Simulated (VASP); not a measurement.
Crystal: CaIn.

```
In Ca
1.0
     3.84337    0.00000    0.00000
     0.00000    3.84337    0.00000
     0.00000    0.00000    3.84337
In Ca
1 1
Direct
  0.50000 0.50000 0.50000
  0.00000 0.00000 0.00000
```

The cell comes from a database or a generator and needn't be the stable form of this composition.

* Program: VASP 6.6.1
* Task: single point
* Functional: PBE
* Potentials or basis: VASP PAW PBE potentials, release 64 (In_d, Ca_sv)
* Cutoff: 520 eV
* k mesh: 7 × 7 × 7
* Occupations: fermi-dirac, width 0.05 eV
* Spin: no spin polarisation

On this cell: pressure 0.6 GPa; largest force zero by symmetry; band gap on the k mesh none (metal or under the smearing width).

The same run follows on a disturbed copy (atoms moved at random, drawn with an rms of 0.05 Å):

```
In Ca
1.0
     3.84337    0.00000    0.00000
     0.00000    3.84337    0.00000
     0.00000    0.00000    3.84337
In Ca
1 1
Direct
  0.50641 0.50689 0.51313
  0.00378 0.99838 0.99840
```

Q: What changes?

A: The energy (extrapolated to zero smearing) moves by +2.9 meV/atom; pressure 0.6 GPa; largest force 0.176 eV/Å; band gap on the k mesh none (metal or under the smearing width).

Forces in eV/Å, atoms in the order of the input:
```
In  -0.027 -0.087 -0.151
Ca   0.027  0.087  0.151
```

Timing: of two timed runs behind this (PBE single point; inputs of 2 atoms), the shorter took 17 s of wall time and the longer 1.9 min, on one MPI rank of Intel Xeon Platinum 8488C (Sapphire Rapids). Launch command: `mpirun -np 1 vasp_std > vasp.out`. The hosts were shared with other jobs.
